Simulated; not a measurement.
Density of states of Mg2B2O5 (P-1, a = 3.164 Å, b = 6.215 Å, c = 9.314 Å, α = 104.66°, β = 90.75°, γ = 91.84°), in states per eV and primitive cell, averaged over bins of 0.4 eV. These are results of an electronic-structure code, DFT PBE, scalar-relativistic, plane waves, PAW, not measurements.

Settings: cutoff 420 eV, Γ-centred mesh 8×4×4 on the computed 18-atom cell, Gaussian smearing of 0.02 eV; no spin polarisation.

The cell is relaxed at this level. The states (both spins) are summed by tetrahedra on a 12×6×6 mesh at the self-consistent density. Energies are bin centres; the table starts no lower than −8 eV and ends at 6 eV, or lower where the solved bands end.

The gap is 5.10 eV at this level, with the zero inside it.

```csv
E − E_F (eV),total,O 2p,B 2p,Mg 3s,O 2s
-7.85,10.96,8.19,1.44,0.43,0.55
-7.45,9.80,7.44,1.22,0.22,0.61
-7.05,7.46,5.67,0.94,0.14,0.48
-6.65,6.59,5.07,0.91,0.15,0.32
-6.25,7.30,5.60,1.12,0.14,0.31
-5.85,7.00,5.54,0.94,0.20,0.22
-5.45,7.07,5.85,0.79,0.17,0.16
-5.05,8.39,7.31,0.61,0.17,0.17
-4.65,8.53,7.89,0.24,0.15,0.11
-4.25,13.36,12.71,0.18,0.13,0.11
-3.85,15.21,14.67,0.15,0.07,0.08
-3.45,12.30,11.93,0.09,0.04,0.06
-3.05,10.89,10.57,0.08,0.02,0.06
-2.65,6.15,5.96,0.06,0.01,0.04
-2.25,0.00,0.00,0.00,0.00,0.00
-1.85,0.00,0.00,0.00,0.00,0.00
-1.45,0.00,0.00,0.00,0.00,0.00
-1.05,0.00,0.00,0.00,0.00,0.00
-0.65,0.00,0.00,0.00,0.00,0.00
-0.25,0.00,0.00,0.00,0.00,0.00
0.15,0.00,0.00,0.00,0.00,0.00
0.55,0.00,0.00,0.00,0.00,0.00
0.95,0.00,0.00,0.00,0.00,0.00
1.35,0.00,0.00,0.00,0.00,0.00
1.75,0.00,0.00,0.00,0.00,0.00
2.15,0.00,0.00,0.00,0.00,0.00
2.55,0.03,0.00,0.00,0.01,0.01
2.95,0.28,0.01,0.00,0.12,0.08
3.35,0.53,0.04,0.02,0.21,0.14
3.75,3.19,0.59,1.58,0.43,0.22
4.15,8.41,1.73,5.16,0.42,0.26
4.55,2.62,0.51,0.97,0.34,0.22
4.95,5.58,1.44,2.70,0.44,0.24
5.35,2.47,0.38,0.85,0.46,0.20
5.75,2.77,0.36,0.84,0.65,0.26
```

The columns after the total are the main Löwdin projections on the occupied valence shells of the potentials; 1 other is left out. The rest of the total lies in those, in shells that are empty in the free atom, which aren't projected, and between the atoms.

Cost: 1 run of about 6 core-minutes, on Arm Neoverse V1 (shared hosts).